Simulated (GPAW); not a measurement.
TiCrP2: single point with PBEsol

TiCrP2:

```
Cr Ti P
1.0
     3.45323    0.00000    0.00000
    -1.72662    2.99059    0.00000
     0.00000    0.00000    5.74769
Cr Ti P
1 1 2
Direct
  0.00000 0.00000 0.50000
  0.00000 0.00000 0.00000
  0.66667 0.33333 0.73385
  0.33333 0.66667 0.26615
```

The cell comes from a database or a generator and needn't be the stable form of this composition.

- Program: GPAW 26.7.0
- Task: single point
- Functional: PBEsol
- Potentials or basis: PAW data sets generated in the run's folder for this functional
- Cutoff: 450 eV
- Basis: pw
- k mesh: 7 × 7 × 4
- Occupations: fermi-dirac, width 0.05 eV
- Spin: collinear spin, ferromagnetic start
- Starting moments: [4.0, 2.0, 0.0, 0.0] μB

```
Pressure               : -4.6 GPa
Largest force          : 0.065 eV/Å
Band gap on the k mesh : none (metal or under the smearing width)
Net moment             : 2.23 μB per cell
Site moments           : Cr +2.05; Ti +0.08; P -0.05 μB
```

Forces in eV/Å, atoms in the order of the input:
```
Cr   0.000  0.000  0.000
Ti   0.000  0.000  0.000
P    0.000  0.000 -0.065
P    0.000  0.000  0.065
```

Stress tensor (GPa, compression positive):
```
-4.55  0.00  0.00
 0.00 -4.55  0.00
 0.00  0.00 -4.66
```

Levels at points of the mesh, in eV from the Fermi level:
Spin up:
```tsv
k point	band 11	band 12	band 13	band 14	band 15	band 16	band 17	band 18	band 19	band 20
(0.00, 0.00, 0.00)	-1.59	-1.59	-0.52	-0.52	0.91	1.04	1.04	1.19	1.19	2.44
(0.00, 0.00, 0.50)	-1.78	-1.78	-1.37	-1.37	-0.04	0.58	0.58	1.47	3.32	3.32
```
Spin down:
```tsv
k point	band 11	band 12	band 13	band 14	band 15	band 16
(0.00, 0.00, 0.00)	-0.07	-0.07	0.07	0.07	0.86	1.01
(0.00, 0.00, 0.50)	-1.74	-1.74	0.59	0.59	0.70	0.70
```

Run time: 76 s on 1 thread of Arm Neoverse V1, with other jobs on the host, peak memory 0.19 GiB.

Caveat: the cutoff is short for stress and forces, so pressures can be off by a GPa or more; a cell with one magnetic atom can't hold antiferromagnetic order, which such compounds often take.
